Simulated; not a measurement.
# Infrared modes and screening in SrHfO3 (I4/mcm)

Perturbation theory with PBEsol in a plane-wave code on the PBEsol cell, ground state and force constants on a 6×6×6 mesh. The values are computed, spin-unpolarised, and not measurements.

It is tetragonal, I4/mcm (No. 140); a = 5.714 Å, c = 8.271 Å in the conventional setting, 13.50 Å³ an atom. Sr has 8 O at 2.59–2.86 Å; Hf has 6 O at 2.07 Å; O has 2 Hf at 2.07 Å and 2 Sr at 2.59 Å; O has 2 Hf at 2.07 Å and 4 Sr at 2.86 Å.

```
Sr Hf O
1.0
    -2.85720    2.85720    4.13560
     2.85720   -2.85720    4.13560
     2.85720    2.85720   -4.13560
Sr Hf O
2 2 6
Cartesian
  2.8572 0.0000 2.0678
  0.0000 2.8572 2.0678
  0.0000 0.0000 4.1356
  0.0000 0.0000 0.0000
  1.1005 3.9577 0.0000
  1.7567 1.1005 0.0000
  1.1005 1.7567 4.1356
  1.7567 -1.1005 4.1356
  0.0000 0.0000 6.2034
  0.0000 0.0000 2.0678
```

Optical modes without the longitudinal term (negative means imaginary):

| ω (cm⁻¹) | degeneracy | IR intensity, summed over the level ((D/Å)²/amu) |
| --- | --- | --- |
| -79 | 2 | 0.00 |
| 98 | 2 | 29.20 |
| 130 | 2 | 0.00 |
| 137 | 1 | 0.00 |
| 145 | 1 | 4.15 |
| 176 | 2 | 42.41 |
| 203 | 2 | 0.25 |
| 216 | 1 | 54.52 |
| 226 | 1 | 0.00 |
| 250 | 1 | 0.00 |
| 260 | 2 | 36.14 |
| 260 | 1 | 0.00 |
| 381 | 2 | 0.00 |
| 407 | 1 | 0.00 |
| 528 | 2 | 66.80 |
| 559 | 1 | 36.40 |
| 594 | 1 | 0.00 |
| 602 | 1 | 0.00 |
| 817 | 1 | 0.00 |

One optical level at Γ is imaginary (79i cm⁻¹, printed negative): the cell isn't a minimum and would distort. Of the real levels 8 are infrared active, the strongest at 528 cm⁻¹.

The electronic dielectric tensor ε∞ is 4.44 along x and y, 4.58 along z. Born charges, averaged over directions: Sr +2.53, Hf +5.70, O -2.75 e.

Wall time of the runs: PBE band structure (10 atoms), 19 s; PBEsol relaxation (10 atoms), 54 s; PBE relaxation (10 atoms), 72 s; PBEsol phonon run, 15 min. They ran on 4 threads of Intel Xeon at 2.5 GHz (Skylake/Cascade Lake). Launch command: `dft run input.yaml --threads 4 --pin off --max-ram 6451MiB --backend cpu --events-out ev --progress --plain --runs-dir out`. This isn't a like-for-like benchmark. The hosts were shared, so the times are rough. The program was a development build.
